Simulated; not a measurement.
Runs of the program on NbC (Niobocarbide). Symmetry: Fm-3m, No. 225, cubic system. Conventional cell: a = 4.469 Å, b = 4.469 Å, c = 4.469 Å, α = 90.00°, β = 90.00°, γ = 90.00°. Nb (site symmetry m-3m) is surrounded by 6 C at 2.23 Å. C (site symmetry m-3m) is surrounded by 6 Nb at 2.23 Å.

```csv
task,level,k mesh,cutoff (eV),smearing,gap on the mesh (eV),pressure (GPa)
band structure,LDA,10 × 10 × 10,288,fermi-dirac 0.05 eV,-,-9.0
single point,LDA,10 × 10 × 10,288,gaussian 0.02 eV,none,-9.0
band structure,BLYP,10 × 10 × 10,289,fermi-dirac 0.05 eV,-,13.9
band structure,RPBE,10 × 10 × 10,288,fermi-dirac 0.05 eV,-,(a)
elastic constants,PBEsol,7 × 7 × 7,306,fermi-dirac 0.05 eV,none,-4.1
```

Alike in all rows: potentials or basis all-electron LAPW, scalar-relativistic; no spin polarisation; cell as given; basis error allowed 0.001 eV/atom.

Estimate the missing entries.

(a) 6.9.

Caveats: the k mesh is thin for a metal, which can move the energy by tens of meV per atom (some runs); a metal's response needs a denser mesh (some runs); the cell is more than 3 GPa from zero pressure, which shifts response properties (some runs); elastic constants of metals need much finer meshes, so these are rough (some runs).

A k mesh can miss the band edges, and the runs leave out spin-orbit coupling on Nb.

A gap of «none» marks a metal or a gap under the smearing width.

Runs at the PBE level aren't shown here.

Wall times with 2 atoms in the input: LDA single point, 5.7 s; LDA band structure, 8.7 s; RPBE band structure, 9.9 s; BLYP band structure, 15 s; PBEsol elastic-constant run, 32 s. They ran on one thread of Arm Neoverse V2. This isn't a like-for-like benchmark. The hosts were shared with other jobs. The program was a development build.
